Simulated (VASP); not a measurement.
**TiTe: single point with PBE**

TiTe:

```
CELL_PARAMETERS angstrom
3.84200 0.00000 0.00000
-1.92100 3.32727 0.00000
0.00000 0.00000 6.40300
ATOMIC_POSITIONS crystal
Ti 0.00000 0.00000 0.00000
Ti 0.00000 0.00000 0.50000
Te 0.33333 0.66667 0.25000
Te 0.66667 0.33333 0.75000
```

```yaml
Program: VASP 6.6.1
Task: single point
Functional: PBE
Potentials_or_basis: VASP PAW PBE potentials, release 64 (Ti_sv, Te)
Cutoff: 520 eV
k_mesh: 9 × 9 × 5
Occupations: methfessel-paxton, width 0.1 eV
Spin: no spin polarisation
```

The pressure is 7.9 GPa. The band gap on the k mesh is none (metal or under the smearing width).

Stress tensor (GPa, compression positive):
```
 5.98  0.00  0.00
 0.00  5.98  0.00
 0.00  0.00 11.71
```

Levels at points of the mesh, in eV from the Fermi level:
```tsv
k point	band 15	band 16	band 17	band 18	band 19	band 20	band 21	band 22
(0.00, 0.00, 0.00)	-1.08	-0.87	-0.87	-0.57	-0.57	-0.43	-0.43	0.94
```

Wall time 58 s on 1 thread of Intel(R) Xeon(R) Platinum 8488C (Sapphire Rapids) (shared host), peak memory 0.23 GiB.

The run has no spin-orbit coupling, so splittings on Te are missing.
